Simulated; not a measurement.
**Sr3Mg: what symmetry allows forces and stress to be**

```yaml
crystal:
  lattice:
    - [0.00000, 4.44593, 4.44593]
    - [4.44593, 0.00000, 4.44593]
    - [4.44593, 4.44593, 0.00000]
  atoms:
    - { symbol: Sr, position: [0.50000, 0.50000, 0.50000] }
    - { symbol: Sr, position: [0.73988, 0.76012, 0.76012] }
    - { symbol: Sr, position: [0.25000, 0.25000, 0.25000] }
    - { symbol: Mg, position: [0.00000, 0.00000, 0.00000] }
```

These are results of an electronic-structure code, DFT PBE, scalar-relativistic, plane waves, PAW, not measurements.

Cutoff 420 eV; k points 8×8×8 on the computed 4-atom cell (Γ-centred); Gaussian smearing, width 0.10 eV; no spin polarisation.

This distorted cell has space group Imm2, with 4 operations.

Without a calculation: in which directions can each atom feel a force?

A force must be left unchanged by every operation that keeps its atom in place, so it lies in the space that those operations leave fixed. Atoms that the group maps onto each other feel forces of one size.
```json
{"atom": "Sr1", "site symmetry": "mm2", "operations at the site": "4", "equivalent to atom": "1", "allowed force (Cartesian)": "along (1.00, 0.00, 0.00)"}
{"atom": "Sr2", "site symmetry": "mm2", "operations at the site": "4", "equivalent to atom": "2", "allowed force (Cartesian)": "along (1.00, 0.00, 0.00)"}
{"atom": "Sr3", "site symmetry": "mm2", "operations at the site": "4", "equivalent to atom": "3", "allowed force (Cartesian)": "along (1.00, 0.00, 0.00)"}
{"atom": "Mg4", "site symmetry": "mm2", "operations at the site": "4", "equivalent to atom": "4", "allowed force (Cartesian)": "along (1.00, 0.00, 0.00)"}
```

That leaves 4 independent force components of 12, tied by 1 condition that the forces sum to zero, so 3 remain. A relaxation in this cell that keeps the symmetry moves the atoms in these directions alone.

And the stress tensor?

It must be invariant under the point group, which leaves 3 independent components: xz, xy vanish; yy = zz.

Do the computed values obey this?

Yes. Forces (eV/Å):
```
Sr1  0.113  0.000  0.000
Sr2 -0.196  0.000  0.000
Sr3  0.036  0.000  0.000
Mg4  0.046  0.000  0.000
```

Stress (GPa, compression positive, xx yy zz yz xz xy): 0.13 0.13 0.13 -0.19 0.00 0.00. The program imposes the same operations on density, forces and stress, so this confirms the analysis and is no independent test of the calculation.

Time and hardware: the PBE single point behind this (4 atoms in its input) took 84 s on one thread (processor not recorded). The command was `dft run input.yaml --threads 1 --pin off --max-ram 1331MiB --backend cpu --events-out ev --progress --plain --runs-dir out`. The program was a development build.
